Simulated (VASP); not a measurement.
**CeGa2 under changes of volume**

One of the cells (23.083 Å³/atom); the others are scaled copies at fixed shape and fractional positions:

```
CELL_PARAMETERS angstrom
4.27884 0.00000 0.00000
-2.13942 3.70558 0.00000
0.00000 0.00000 4.36750
ATOMIC_POSITIONS crystal
Ce 0.00000 0.00000 0.00000
Ga 0.33333 0.66667 0.50000
Ga 0.66667 0.33333 0.50000
```

The cell comes from a database or a generator and needn't be the stable form of this composition.

- Program: VASP 6.6.1
- Functional: PBE
- Potentials or basis: VASP PAW PBE potentials, release 64 (Ce, Ga_d)
- Cutoff: 520 eV
- k mesh: 7 × 7 × 6
- Occupations: fermi-dirac, width 0.05 eV
- Spin: collinear spin, ferromagnetic start
- Starting moments: [1.0, 0.0, 0.0] μB

```csv
volume (Å³/atom),energy over the lowest point (meV/atom),pressure (GPa),moment (μB per cell)
21.273,17.39,4.8,0.63
21.725,?,?,?
22.178,0.24,1.5,0.73
23.083,0.00,-1.2,0.80
23.536,5.13,-2.4,0.84
23.988,13.25,-3.4,0.88
```

Task: What does the run at 21.725 Å³/atom give?

Result: Energy over the lowest point 6.44 meV/atom; pressure 3.0 GPa; moment 0.68 μB per cell.

Worked out: A Birch-Murnaghan fit of order 3 (a polynomial in V^(-2/3)) to the other rows has its minimum at 22.64 Å³/atom with B0 = V·E''(V) = 66 GPa and B' = 4.6 at fixed shape and positions, which overstates the stiffness. It gives 6.46 meV/atom at 21.725 Å³/atom, against the run's 6.44, and -dE/dV = 3.0 GPa, against 3.0. A parabola through the other rows of the moment, of slope 0.101 μB per Å³/atom there, gives 0.68 μB, against the run's 0.68.

Energies are extrapolated to zero smearing.

Caveats: the magnetic or orbital state may not be the lowest; without U or exact exchange the f levels are misplaced, which can close gaps and shift moments and volumes.

Run times: 6 timed runs behind this (PBE equation of state; inputs of 3 atoms) took 81 s to 1.8 min of wall time each (median 92 s), on one MPI rank of Intel Xeon 6975P-C (Granite Rapids). Launch command: `mpirun -np 1 vasp_std > vasp.out`. The hosts were shared with other jobs.
